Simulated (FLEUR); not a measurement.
# YbSe (Fm-3m) in FLEUR: single point with PBE

Aim: the single point of YbSe with PBE.

Everything below comes from runs of FLEUR MaX-R8.1 (later development tree). Logs are shortened: lines on timing, memory, paths and dates and some standing lists are left out, and cuts for length are marked.

### Step 1. Starting point

It takes space group Fm-3m (No. 225, cubic). Conventional cell: a = 5.867 Å, b = 5.867 Å, c = 5.867 Å, α = 90.00°, β = 90.00°, γ = 90.00°. Around Yb (site symmetry m-3m) lie 6 Se at 2.93 Å. Se (site symmetry m-3m) has 6 Yb at 2.93 Å as nearest neighbours.

### Step 2. Single point, PBE, collinear spin, ferromagnetic start

The input, inp.xml:

```xml
<?xml version="1.0" encoding="UTF-8" standalone="no"?>
<fleurInput fleurInputVersion="0.39">
   <comment>
      YbSe                                                                                                
   </comment>
   <calculationSetup>
      <cutoffs Kmax="4.28" Gmax="13.3" GmaxXC="13.3" numbands="0"/>
      <scfLoop itmax="60" minDistance="0.00001" maxIterBroyd="15" imix="Anderson" alpha="0.05" precondParam="0.0" spinf="2.0" sdNocoIR="T"/>
      <coreElectrons ctail="T" frcor="F" kcrel="0" coretail_lmax="0"/>
      <xcFunctional name="pbe" relativisticCorrections="F"/>
      <magnetism jspins="2"/>
      <soc l_soc="F" theta="0.0" phi="0.0" spav="F"/>
      <expertModes spex="0" secvar="F"/>
      <geometryOptimization l_f="T" forcealpha="1.0" forcemix="BFGS" epsdisp="0.0005" epsforce="0.0002"/>
      <ldaU l_linMix="F" mixParam="0.05" spinf="1.0"/>
   </calculationSetup>
   <cell>
      <bzIntegration valenceElectrons="40.0" mode="hist" fermiSmearingEnergy="0.00183747">
         <kPointListSelection listName="default-1"/>
         <!-- k-points included here -->
         <xi:include xmlns:xi="http://www.w3.org/2001/XInclude" href="kpts.xml"> </xi:include>
      </bzIntegration>
      <!-- symmetry operations included here -->
      <xi:include xmlns:xi="http://www.w3.org/2001/XInclude" href="sym.xml"> </xi:include>
      <bulkLattice scale="1.0">
         <bravaisMatrix>
            <row-1>    0.0000000000000000     5.5435115865141000     5.5435115865141000</row-1>
            <row-2>    5.5435115865141000     0.0000000000000000     5.5435115865141000</row-2>
            <row-3>    5.5435115865141000     5.5435115865141000     0.0000000000000000</row-3>
         </bravaisMatrix>
      </bulkLattice>
   </cell>
   <atomSpecies>
      <species name="Ytterbium 2.501" element="Yb" atomicNumber="70">
         <mtSphere radius="2.66" gridPoints="879" logIncrement="0.015"/>
         <atomicCutoffs lmax="10" lnonsphr="10"/>
         <electronConfig flipSpins="F">
            <coreConfig>(1s1/2) (2s1/2) (2p1/2) (2p3/2) (3s1/2) (3p1/2) (3p3/2) (4s1/2) (3d3/2) (3d5/2) (4p1/2) (4p3/2) (4d3/2) (4d5/2)</coreConfig>
            <valenceConfig>(5s1/2) (5p1/2) (5p3/2) (6s1/2) (4f5/2) (4f7/2)</valenceConfig>
         </electronConfig>
         <energyParameters s="6" p="5" d="5" f="4"/>
         <lo type="SCLO" l="0" n="5" eDeriv="0"/>
         <lo type="HELO" l="1" n="6" eDeriv="0"/>
         <lo type="HELO" l="1" n="6" eDeriv="1"/>
         <lo type="SCLO" l="2" n="5" eDeriv="2"/>
         <lo type="SCLO" l="3" n="4" eDeriv="2"/>
      </species>
      <species name="Selenium (Se)" element="Se" atomicNumber="34">
         <mtSphere radius="2.29" gridPoints="781" logIncrement="0.016"/>
         <atomicCutoffs lmax="9" lnonsphr="9"/>
         <electronConfig flipSpins="F">
            <coreConfig>(1s1/2) (2s1/2) (2p1/2) (2p3/2) (3s1/2) (3p1/2) (3p3/2)</coreConfig>
            <valenceConfig>(3d3/2) (3d5/2) (4s1/2) (4p1/2) (4p3/2)</valenceConfig>
            <stateOccupation state="(4p1/2)" spinUp="0.666667" spinDown="0.666667"/>
            <stateOccupation state="(4p3/2)" spinUp="1.333333" spinDown="1.333333"/>
         </electronConfig>
         <energyParameters s="4" p="4" d="4" f="4"/>
         <lo type="SCLO" l="2" n="3" eDeriv="0"/>
         <lo type="SCLO" l="0" n="4" eDeriv="2"/>
         <lo type="SCLO" l="1" n="4" eDeriv="2"/>
         <lo type="SCLO" l="3" n="4" eDeriv="2"/>
      </species>
   </atomSpecies>
   <atomGroups>
      <atomGroup species="Ytterbium 2.501">
         <relPos label="                   1">.0000000000 .0000000000 .0000000000</relPos>
         <force calculate="T" relaxXYZ="TTT"/>
      </atomGroup>
      <atomGroup species="Selenium (Se)">
         <relPos label="                   2">1.000/2.000 1.000/2.000 1.000/2.000</relPos>
         <force calculate="T" relaxXYZ="TTT"/>
      </atomGroup>
   </atomGroups>
   <output dos="F" band="F" slice="F">
      <checks vchk="F" cdinf="F"/>
      <bandDOS minEnergy="-.5*Htr" maxEnergy="0.5*Htr" sigma="0.015" storeEVData="T"/>
      <vacuumDOS vacdos="F" integ="F" star="F" nstars="0" locx1="0.0" locy1="0.0" locx2="0.0" locy2="0.0" nstm="0" tworkf="0.0"/>
      <unfoldingBand unfoldBand="F" supercellX="1" supercellY="1" supercellZ="1"/>
      <plotting iplot="0" polar="F">
         <plot TwoD="T" vec1="  1.0  0.0  0.0" vec2="  0.0  1.0  0.0" vec3="  0.0  0.0  1.0" zero="  0.0  0.0  0.0" file="plot"/>
      </plotting>
      <chargeDensitySlicing numkpt="0" minEigenval="0.0" maxEigenval="0.0" nnne="0" pallst="F"/>
      <specialOutput eonly="F"/>
      <moessbauerParams electricFieldGradient="T" isomerShift="T" coreHyperfine="T" valenceHyperfine="T"/>
      <magneticCircularDichroism mcd="F" energyLo="-10.0" energyUp="0.0"/>
   </output>
  <!-- We include the file relax.xml here to enable relaxations (see documentation) -->
  <xi:include xmlns:xi="http://www.w3.org/2001/XInclude" href="relax.xml"> <xi:fallback/> </xi:include>
</fleurInput>
```

The input, crystal.txt:

```
YbSe
&input cartesian=F /
0.0000000000  2.9335000000  2.9335000000
2.9335000000  0.0000000000  2.9335000000
2.9335000000  2.9335000000  0.0000000000
1.8897261246
1.0 1.0 1.0

2
70 0.0000000000  0.0000000000  0.0000000000 : 2.501
34 0.5000000000  0.5000000000  0.5000000000

&kpt div1=8 div2=8 div3=8 gamma=T /
```

Potentials or basis: all-electron, FLAPW.

Started as:

```sh
inpgen -f crystal.txt -profile fastHighL
# inp.xml edited to the form shown
fleur_MPI -warn_only
```

The program printed:

```text
Welcome to FLEUR        (www.flapw.de)
      MaX-Release 8.1          (www.max-centre.eu)

 ========== k-point set info ==========
 Selected k-point list: default-1
 k-point list type: mesh
 8 x 8 x 8
 Number of k points: 29

 ------------Calculation Setup---------------------------
 Number of MPI-tasks      :            1
 Number of PE/node        :            1
 Number of OMP-threads    :            1
 Most efficient MPI parallelization for:
           1          29
 Additional eigenvalue parallelization possible
 Number of basis functions:          534
 Approximate size of matrices (H+S) per k-point:         0.004 GB
 --------------------------------------------------------
 Iteration:     1   Distance:      48.00270617 me/bohr^3
 Iteration:     2   Distance:       5.49069985 me/bohr^3
 Iteration:     3   Distance:       5.28886542 me/bohr^3
 Iteration:     4   Distance:       3.16847291 me/bohr^3
 Iteration:     5   Distance:       2.50193622 me/bohr^3
 Iteration:     6   Distance:       4.69352981 me/bohr^3
 Iteration:     7   Distance:       2.08099911 me/bohr^3
 Iteration:     8   Distance:       0.64643819 me/bohr^3
 Iteration:     9   Distance:       0.18214444 me/bohr^3
 Iteration:    10   Distance:       0.11266381 me/bohr^3
 Iteration:    11   Distance:       0.04616647 me/bohr^3
 Iteration:    12   Distance:       0.01135569 me/bohr^3
 Iteration:    13   Distance:       0.01058059 me/bohr^3
 Iteration:    14   Distance:       0.00199579 me/bohr^3
 Iteration:    15   Distance:       0.00114552 me/bohr^3
 Iteration:    16   Distance:       0.00055798 me/bohr^3
 Iteration:    17   Distance:       0.00017554 me/bohr^3
 Iteration:    18   Distance:       0.00004413 me/bohr^3
 Iteration:    19   Distance:       0.00001770 me/bohr^3
 Iteration:    20   Distance:       0.00003107 me/bohr^3
 Iteration:    21   Distance:       0.00000468 me/bohr^3

 ********************************************************************
 Run finished successfully
 Stop message:
   Structural relaxation: Done
 ********************************************************************
```

Run time: 3.3 min. Hardware: 1 thread of Intel Xeon Platinum 8488C (Sapphire Rapids), shared host; peak memory 0.09 GiB.

Results:

| Item | Value |
| --- | --- |
| Free energy | -449159.6593 eV |
| Band gap on the k mesh | none (metal or under the smearing width) |
| Net moment | 0.00 μB per cell |
| Valence electrons inside the program's atomic spheres | Yb 22.13; Se 14.28 (radii Yb 2.66, Se 2.29 bohr) |

Core levels (eV from the Fermi level):
| atom | levels |
| --- | --- |
| 1 Yb | 1s1/2 -61166.6, 2s1/2 -10354.8, 2p1/2 -9875.3, 2p3/2 -8828.2, 3s1/2 -2332.2, 3p1/2 -2120.9, 3p3/2 -1898.6, 4s1/2 -456.9, 3d3/2 -1539.5, 3d5/2 -1490.9, 4p1/2 -371.4, 4p3/2 -321.1, 4d3/2 -180.7, 4d5/2 -171.5 |
| 2 Se | 1s1/2 -12496.0, 2s1/2 -1601.5, 2p1/2 -1436.2, 2p3/2 -1394.4, 3s1/2 -208.5, 3p1/2 -152.0, 3p3/2 -146.1 |

Caveat: spin-orbit coupling is left out, which moves the levels of the heavy elements; without U or exact exchange the f levels are misplaced, which can close gaps and shift moments and volumes. With open d or f shells a metallic result of PBE can be an artefact of self-interaction; +U or a hybrid may open a gap.
